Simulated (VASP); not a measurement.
Crystal: TaCo3.

```xyz
4
Lattice="3.6700 0.0000 0.0000 0.0000 3.6700 0.0000 0.0000 0.0000 3.6700" Properties=species:S:1:pos:R:3 pbc="T T T"
Ta    0.0000    0.0000    0.0000
Co    1.8350    1.8350    0.0000
Co    1.8350    0.0000    1.8350
Co    0.0000    1.8350    1.8350
```

```yaml
Program: VASP 6.6.1
Task: relaxation of cell and atoms
Functional: r2SCAN
Potentials_or_basis: VASP PAW PBE potentials, release 64 (Ta_pv, Co)
Cutoff: 600 eV
k_mesh: 7 × 7 × 7
Occupations: methfessel-paxton, width 0.1 eV
Spin: collinear spin, ferromagnetic start
Starting_moments: "[0.0, 2.0, 2.0, 2.0] μB"
```

At the start: pressure -9.3 GPa; volume 12.36 Å³/atom.

Where does the relaxation end?

Over 6 steps the energy falls by 14.9 meV/atom and the volume is 11.87 Å³/atom (-4.0 %); space group Pm-3m (No. 221, to 0.05 Å); moment 1.80 μB per cell.

The path:
| step | energy change (eV) | largest force (eV/Å) | pressure (GPa) | volume (Å³) |
| --- | --- | --- | --- | --- |
| 1 | 0.0000 | 0.0000 | -9.32 | 49.43 |
| 2 | 0.1068 | 0.0000 | 18.88 | 44.46 |
| 3 | -0.0596 | 0.0000 | -0.24 | 47.49 |
| 4 | -0.0596 | 0.0000 | -0.08 | 47.45 |
| 5 | -0.0596 | 0.0000 | 0.13 | 47.41 |
| 6 | -0.0596 | 0.0000 | -0.04 | 47.47 |

Final structure:
```yaml
crystal:
  lattice:
    - [3.62082, 0.00000, 0.00000]
    - [0.00000, 3.62082, 0.00000]
    - [0.00000, 0.00000, 3.62082]
  atoms:
    - { symbol: Ta, position: [0.00000, 0.00000, 0.00000] }
    - { symbol: Co, position: [0.50000, 0.50000, 0.00000] }
    - { symbol: Co, position: [0.50000, 0.00000, 0.50000] }
    - { symbol: Co, position: [0.00000, 0.50000, 0.50000] }
```

Caveat: the PAW data sets were made with another functional, which shifts forces and pressure a little.

Time and hardware: the r2SCAN cell relaxation behind this (4 atoms in its input) took 16 min (wall time) on one MPI rank of Intel Xeon Platinum 8259CL (Skylake/Cascade Lake). The command was `mpirun -np 1 vasp_std > vasp.out`. The host was shared, so the time is rough.
